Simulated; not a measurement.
## Fe2C (Pnnm) under several functionals

Plane-wave DFT with scalar-relativistic PAW potentials. The same structure was relaxed (cell and atoms, symmetry kept) in separate runs at each level. Spin is collinear.

**Question.** How do the levels PBE, PBEsol, r2SCAN compare?

**Answer.**
```csv
level,cutoff (eV),k mesh,V (Å³/atom),a (Å),b (Å),c (Å),B0 (GPa),largest moment (μB)
PBEsol,420,8×8×12,9.051,4.241,4.597,2.786,251,1.43
PBE,420,8×8×12,9.435,4.270,4.709,2.816,223,1.57
r2SCAN,500,8×8×12,9.463,4.216,4.813,2.798,232,1.94
```

The usual order of volumes, PBEsol < PBE, holds here (9.051, 9.435 Å³/atom). As a rule PBEsol, built on the gradient expansion of slowly varying densities, lies between LDA and PBE; PBE's stronger gradient term for exchange weakens bonds. r2SCAN lies 0.3 % over PBE in volume. B0 goes from 251.2 to 231.6 GPa as the volume grows by 4.6 %; on one curve with B' = 4.7 the volume alone, B ∝ V^(−B'), would give 203.9 GPa, and the rest of the difference is the functional's own stiffness.

The state reached may not be the lowest one. Only parallel moments were tried here.

Run times: 24 of the runs behind this (inputs of 6 atoms) needed 95 s to 6.1 min of wall time each (median 2.2 min), on 2 threads of various AMD EPYC, Arm Neoverse and Intel Xeon processors. The hosts were shared, so the times are rough. The program was a development build.
